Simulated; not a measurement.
**Ba3MgNb2O9: Quadrupolar parameters**

The cell is a computed structure from the Materials Project (it need not be an observed phase), ions relaxed with PBE at fixed cell.

```cif
data_Ba3MgNb2O9
_symmetry_space_group_name_H-M 'P-3m1'
_symmetry_Int_Tables_number 164
_cell_length_a 5.8624
_cell_length_b 5.8624
_cell_length_c 7.1945
_cell_angle_alpha 90.000
_cell_angle_beta 90.000
_cell_angle_gamma 120.000
loop_
_atom_site_label
_atom_site_type_symbol
_atom_site_symmetry_multiplicity
_atom_site_Wyckoff_symbol
_atom_site_fract_x
_atom_site_fract_y
_atom_site_fract_z
Ba1 Ba 1 a 0.0000 0.0000 0.0000
Ba2 Ba 2 d 0.3333 0.6667 0.6693
Mg Mg 1 b 0.0000 0.0000 0.5000
Nb Nb 2 d 0.3333 0.6667 0.1789
O7 O 6 i 0.8274 0.1726 0.6756
O13 O 3 e 0.5000 0.0000 0.0000
```

One atom of each set is listed.

Level of theory: DFT, r2SCAN, plane waves and PAW, scalar-relativistic, 500 eV cutoff, Γ-centred 5×5×4 k-points, Fermi–Dirac smearing 0.02 eV.

V_zz is the principal component of the electric field gradient with the largest magnitude, η = (V_xx − V_yy)/V_zz and C_Q = eQV_zz/h.

¹³⁵Ba: I = 3/2, Q = 153.0 mb; ²⁵Mg: I = 5/2, Q = 199.4 mb; ⁹³Nb: I = 9/2, Q = -320.0 mb; ¹⁷O: I = 5/2, Q = -25.58 mb. Q values from Pyykkö, Mol. Phys. 116, 1328 (2018).

```tsv
site	atoms	first shell	V_zz (10²¹ V/m²)	η	C_Q (MHz)
Ba1	1	12 O at 2.92–2.93 Å	0.42	0.00	1.54
Ba2	2	12 O at 2.92–2.97 Å	0.036	0.00	0.132
Mg	1	6 O at 2.16 Å	-0.11	0.00	-0.516
Nb	2	6 O at 1.94–2.13 Å	0.98	0.00	-7.56
O7	6	1 Nb at 1.94 Å, 1 Mg at 2.16 Å, angle 177°; also 4 Ba at 2.92–2.97 Å	0.63	0.31	-0.391
O13	3	2 Nb at 2.13 Å, angle 180°; also 4 Ba at 2.92–2.93 Å	2.19	0.06	-1.35
```

An axis of threefold or higher order runs through Ba1, Ba2, Mg and Nb, so V_zz lies along it and η is zero.

At this cell the r2SCAN pressure is -5 GPa, so with r2SCAN the cell would shrink if it were relaxed. The entry's cell may itself be off. Without spin–orbit coupling (the program notes it for Ba and Nb) the gradients can shift by some per cent, and by up to a factor of two, as the program warns.

Hardware: 1 thread of Arm Neoverse V2 (aarch64; 8 cores open to the job, memory cap 2.5 GiB, no GPU), a shared host with a load of 0.5 a core. Wall time 49 s, CPU time 49 s, peak memory 1.1 GiB.
